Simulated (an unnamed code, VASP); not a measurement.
# One calculation of AgPd, two programs

```xyz
2
Lattice="1.4119 0.8152 4.6344 -1.4119 0.8152 4.6344 0.0000 -1.6304 4.6344" Properties=species:S:1:pos:R:3 pbc="T T T"
Ag    0.0000    0.0000    0.0000
Pd    0.0000    0.0000    6.9515
```

The cell comes from a database or a generator and needn't be the stable form of this composition.

Alike in both runs: task single point; functional PBE; k mesh 9 × 9 × 9; occupations fermi-dirac, width 0.05 eV; no spin polarisation.

```csv
,VASP,unnamed code
version,VASP 6.6.1,unnamed code
potentials or method,"VASP PAW PBE potentials, release 64 (Ag, Pd), cutoff 520 eV",all-electron (LAPW or listed datasets)
```

VASP gave:

```
gap on the k mesh at the Fermi level (eV)       : none
pressure (GPa)                                  : 3.2
largest component of the traceless stress (GPa) : 0.13
```

Question: Which values does the unnamed code return?

Answer: gap on the k mesh at the Fermi level (eV): none; pressure (GPa): 3.3; largest component of the traceless stress (GPa): 0.15.

A gap of «none» marks a metal or a gap that the smearing closes. The unnamed code ran all-electron here, so the differences hold the error of VASP's frozen core and of both bases.
